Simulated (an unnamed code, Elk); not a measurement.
## Os: Kohn–Sham core eigenvalues

```yaml
crystal:
  lattice:
    - [0.00000, 1.94500, 1.94500]
    - [1.94500, 0.00000, 1.94500]
    - [1.94500, 1.94500, 0.00000]
  atoms:
    - { symbol: Os, position: [0.00000, 0.00000, 0.00000] }
```

The cell comes from COD entry 1534943, which wasn't checked; take it as a given geometry.

Method: Elk 11.2.3 with local patches, DFT, PBE, all-electron APW+lo, Dirac cores, scalar-relativistic bands.

Numerical set-up: a Γ-centred 13×13×13 k mesh, Fermi–Dirac smearing of 0.0816 eV, R·Kmax = 8 on the mean sphere radius, lmax = 10, no spin polarisation; the unnamed code's LAPW agrees with Elk's plain run of this crystal in finding no gap (where the two part, Elk's levels and gaps are left out).

Levels are Kohn–Sham eigenvalues in eV below the Fermi level. Cores are solved by the Dirac equation on point nuclei, without Breit or QED terms; the bands are scalar-relativistic. These are initial-state values: measured binding energies are usually larger (except deep s levels of the heaviest atoms), while splittings and shifts carry over better.

List the core levels of Os.

1s 73766.7, 2s 12834.1, 2p1/2 12285.6, 2p3/2 10754.1, 3s 2982.9, 3p1/2 2738.0, 3p3/2 2404.0, 3d3/2 1994.60, 3d5/2 1922.26, 4s 625.74, 4p1/2 523.01, 4p3/2 444.55, 4d3/2 276.22, 4d5/2 261.68.

What are the spin–orbit splittings of the core shells of Os?

2p 1531.5 eV, 3p 334.0 eV, 3d 72.3 eV, 4p 78.5 eV, 4d 14.5 eV.

Shifts from these values (positive: deeper below the Fermi level) under changes of the run:

| change | Os 1s (eV) | Os 4d5/2 (eV) |
| --- | --- | --- |
| functional AM05 | ? | -0.29 |
| functional PBEsol | -26.71 | ? |
| volume scaled by 0.97 | -0.01 | +0.01 |
| volume scaled by 0.94 | -0.02 | +0.01 |
| volume scaled by 0.98 | -0.01 | 0.00 |
| volume scaled by 1.01 | 0.00 | 0.00 |
| volume scaled by 1.04 | +0.01 | -0.01 |
| volume scaled by 0.96 | -0.01 | +0.01 |
| volume scaled by 0.99 | 0.00 | 0.00 |
| volume scaled by 1.02 | 0.00 | -0.01 |
| volume scaled by 1.06 | +0.01 | -0.02 |

What belongs in the row "functional AM05", column "Os 1s (eV)"?

-57.06.

What belongs in the row "functional PBEsol", column "Os 4d5/2 (eV)"?

-0.21.

Wall-clock times: unnamed code, 21 s, on one thread (where recorded). Some hosts were shared, so the times are rough. The unnamed code was a development build.
